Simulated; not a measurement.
What moves the field gradients of As2S3?

Cell of run 1: a computed structure from the Materials Project (it need not be an observed phase).

```cif
data_As2S3
_symmetry_space_group_name_H-M 'P-1'
_symmetry_Int_Tables_number 2
_cell_length_a 5.8143
_cell_length_b 8.9569
_cell_length_c 10.5972
_cell_angle_alpha 78.764
_cell_angle_beta 76.773
_cell_angle_gamma 89.910
loop_
_atom_site_label
_atom_site_type_symbol
_atom_site_symmetry_multiplicity
_atom_site_Wyckoff_symbol
_atom_site_fract_x
_atom_site_fract_y
_atom_site_fract_z
As1 As 2 i 0.6073 0.6410 0.3246
As3 As 2 i 0.1798 0.8281 0.1664
As5 As 2 i 0.6238 0.3249 0.1699
As7 As 2 i 0.0665 0.1393 0.3286
S9 S 2 i 0.0964 0.0776 0.1267
S11 S 2 i 0.4936 0.8776 0.2462
S13 S 2 i 0.2456 0.3760 0.2536
S15 S 2 i 0.9401 0.7298 0.3681
S17 S 2 i 0.6979 0.2293 0.3715
S19 S 2 i 0.7450 0.5739 0.1248
```

One atom of each set is listed.

Relaxed positions (PBE, cell held):

As1 (0.5917, 0.6380, 0.3276)
As3 (0.1670, 0.8268, 0.1667)
As5 (0.6106, 0.3253, 0.1681)
As7 (0.0536, 0.1385, 0.3305)
S9 (0.0865, 0.0791, 0.1258)
S11 (0.4790, 0.8778, 0.2503)
S13 (0.2307, 0.3779, 0.2541)
S15 (0.9283, 0.7286, 0.3707)
S17 (0.6812, 0.2296, 0.3724)
S19 (0.7298, 0.5771, 0.1234)

All runs are DFT with the program (plane waves and PAW, scalar-relativistic unless spin–orbit coupling is named, Γ-centred meshes, Fermi–Dirac smearing where given) in this cell.

Run 1: PBE, atoms as given; 420 eV, 5×3×3 k-points, smearing 0.01 eV.
Run 2: r2SCAN, atoms as given; 500 eV, 5×3×3 k-points, smearing 0.01 eV.
Run 3: PBE, atoms relaxed; 420 eV, 5×3×3 k-points, smearing 0.01 eV.
Run 4: r2SCAN, at the relaxed atoms; 500 eV, 5×3×3 k-points, smearing 0.01 eV.

```tsv
run	As1 V_zz (η)	As3 V_zz (η)	As7 V_zz (η)
1	-16.99 (0.05)	-17.38 (0.06)	-16.87 (0.07)
```

The results of the other runs, out of order. V_zz in 10²¹ V/m²; 3 of the 10 sets of like atoms are followed.

```json
{"result": "A", "As1 V_zz (η)": "-17.78 (0.05)", "As3 V_zz (η)": "-18.32 (0.06)", "As7 V_zz (η)": "-17.74 (0.07)"}
{"result": "B", "As1 V_zz (η)": "-18.61 (0.04)", "As3 V_zz (η)": "-19.00 (0.06)", "As7 V_zz (η)": "-18.49 (0.06)"}
{"result": "C", "As1 V_zz (η)": "-16.18 (0.06)", "As3 V_zz (η)": "-16.73 (0.05)", "As7 V_zz (η)": "-16.15 (0.08)"}
```

Task: Which result belongs to which run?

Result: A is run 4, B is run 2, C is run 3. Taken one at a time, the functional (r2SCAN with its higher cutoff) moves the tensors on these sites by up to 1.63 (largest principal value of the change, on As7), the positions of the atoms (as given or relaxed) by 1.10 (As1).

In runs 1, 4 the atoms aren't at the calculated equilibrium (largest force 0.35, 0.36 eV/Å).

Time and hardware: 4 timed runs behind this (inputs of 20 atoms) needed 63 s to 5.8 min of wall time each, on 4 threads of Arm Neoverse N1. Launch command: `dft run input.yaml --threads 4 --pin off --max-ram 8192MiB --backend cpu --events-out ev --progress --plain --runs-dir out`. The hosts were shared with other jobs. The program was a development build.
